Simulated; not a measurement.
GaP:

```
Ga P
1.0
     3.84172    0.00000    0.00000
    -1.92086    3.32703    0.00000
     0.00000    0.00000    6.33293
Ga P
2 2
Cartesian
  0.0000 2.2180 0.0003
  1.9209 1.1090 3.1668
  0.0000 2.2180 2.3682
  1.9209 1.1090 5.5346
```

Measurements of this composition are mostly on another form, of space group No. 216.

| Item | Value |
| --- | --- |
| Program | unnamed code |
| Task | relaxation of cell and atoms |
| Functional | RPBE |
| Dispersion | D4 |
| Potentials or basis | built-in PAW |
| Cutoff | 420 eV (not typed: the program's choice for these potentials) |
| k mesh | 8 × 8 × 4 |
| Occupations | fermi-dirac, width 0.05 eV |
| Spin | no spin polarisation |

At the start: volume 20.24 Å³/atom.

Task: Where does the relaxation end?

Result: It ends after 4 steps and the volume is 19.67 Å³/atom (-2.8 %); space group P6_3mc (No. 186, to 0.05 Å).

The path:
| step | energy change (eV) | largest force (eV/Å) | volume (Å³) |
| --- | --- | --- | --- |
| 1 | 0.0000 | 0.0116 | 80.94 |
| 2 | -0.0153 | 0.0058 | 79.37 |
| 3 | -0.0169 | 0.0004 | 78.69 |
| 4 | -0.0163 | 0.0004 | 78.69 |

Final structure:
```
CELL_PARAMETERS angstrom
3.80454 0.00000 0.00000
-1.90227 3.29483 0.00000
0.00000 0.00000 6.27732
ATOMIC_POSITIONS crystal
Ga 0.33333 0.66667 0.00030
Ga 0.66667 0.33333 0.50030
P 0.33333 0.66667 0.37370
P 0.66667 0.33333 0.87370
```

Caveat: the plane-wave basis is chosen anew once the cell has moved, so the energies of steps on either side of that aren't comparable; the PAW data sets come from PBE, with cores solved anew for the run's functional, which leaves a small shift of forces and pressure.

Run time: the RPBE+D4 cell relaxation behind this (4 atoms in its input) took 8.8 s of wall time on 2 threads of Arm Neoverse V2, with a peak memory of 0.34 GiB. The command was `dft run input.yaml --threads 2 --pin off --max-ram 5632MiB --backend cpu --events-out ev --progress --plain --runs-dir out`. The host was shared with other jobs. The program was a development build.
